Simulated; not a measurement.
Runs of the program on SnS2 (Berndtite-2T). It takes space group P-3m1 (No. 164, trigonal). Conventional cell: a = 3.639 Å, b = 3.639 Å, c = 5.868 Å, α = 90.00°, β = 90.00°, γ = 120.00°. Sn (site symmetry -3m) has 6 S at 2.56 Å as nearest neighbours. S (site symmetry 3m) has 3 Sn at 2.56 Å as nearest neighbours.

| task | level | spin | cell | k mesh | cutoff (eV) | points for each segment of the path | mesh quality | gap on the mesh (eV) | pressure (GPa) | relaxed volume (Å³/atom) | largest force (eV/Å) |
| --- | --- | --- | --- | --- | --- | --- | --- | --- | --- | --- | --- |
| relaxation of cell and atoms | revPBE | off | relaxed | 8 × 8 × 5 | 420 | - | not flagged | 1.62 | 0.0 | 33.74 | - |
| band structure | LDA | off | as given | 8 × 8 × 5 | 420 | 14 | not flagged | 1.28 | -0.7 | - | - |
| band structure | r2SCAN0 | off | as given | 4 × 4 × 3 | 500 | 4 | coarse | 3.22 | 0.1 | - | 0.42 |
| band structure | HSE06 | off | as given | 4 × 4 × 3 | 420 | 4 | coarse | 2.32 | 1.3 | - | 0.28 |
| band structure | B3LYP | off | as given | 4 × 4 × 3 | 420 | 4 | coarse | 2.67 | 5.4 | - | - |
| relaxation of cell and atoms | PBEsol | off | relaxed | 8 × 8 × 5 | 420 | - | not flagged | 1.45 | 0.0 | 23.33 | - |
| band structure | PBE0 | off | as given | 4 × 4 × 3 | 420 | 4 | coarse | (a) | 1.1 | - | 0.30 |
| band structure | PBEsol | off | as given | 8 × 8 × 5 | 420 | 14 | not flagged | 1.37 | 1.2 | - | (b) |
| relaxation of cell and atoms | BLYP+D4 | off | relaxed | 8 × 8 × 5 | 420 | - | not flagged | 1.00 | 0.0 | 22.47 | - |
| relaxation of cell and atoms | RPBE+D3(BJ) | off | relaxed | 8 × 8 × 5 | 420 | - | not flagged | 1.25 | 0.0 | 19.21 | - |
| band structure | r2SCAN | SOC, no magnetisation | as given | 6 × 6 × 4 | 500 | 14 | not flagged | 1.78 | 2.1 | - | 0.03 |
| relaxation of cell and atoms | LDA | off | relaxed | 8 × 8 × 5 | 420 | - | not flagged | 1.16 | 0.0 | 21.72 | - |

Alike in all rows: potentials or basis built-in PAW; smearing fermi-dirac 0.05 eV.

Question: Fill in the values left out.

Answer: (a) 3.03; (b) 0.10.

Caveats: some runs use coarse meshes; the PAW data sets come from PBE, with cores solved anew for the run's functional, which leaves a small shift of forces and pressure; spin-orbit coupling is left out, which moves the levels of the heavy elements (some runs); odd divisions of the mesh miss points on the zone boundary, where band edges often lie, so the gap on the mesh can be too wide (some runs); the plane-wave basis is chosen anew once the cell has moved, so the energies of steps on either side of that aren't comparable (some runs); this functional lacks dispersion, which binds the layers, so the pressure and a relaxed spacing across them are unreliable (some runs); the thresholds are loose for stress (some runs); the volume moved by over 15 % (some runs).

A k mesh can miss the band edges, and rows without SOC leave out spin-orbit coupling on Sn.

Runs at the PBE level aren't shown here.

Time and hardware: 12 timed runs behind this (inputs of 3 atoms) needed 7.8 s to 7.6 min of wall time each (median 51 s), on 2 threads of Intel Xeon at 2.5 GHz (Skylake/Cascade Lake). For example: PBEsol band structure, 7.8 s; BLYP+D4 cell relaxation, 15 s; LDA cell relaxation, 16 s; r2SCAN band structure with spin-orbit coupling, 97 s; B3LYP band structure, 5.2 min; r2SCAN0 band structure, 7.6 min. Launch command: `dft run input.yaml --threads 2 --pin off --max-ram 5632MiB --backend cpu --events-out ev --progress --plain --runs-dir out`. The times give a sense of scale, and aren't a controlled comparison. The hosts were shared, and the program was a development build.
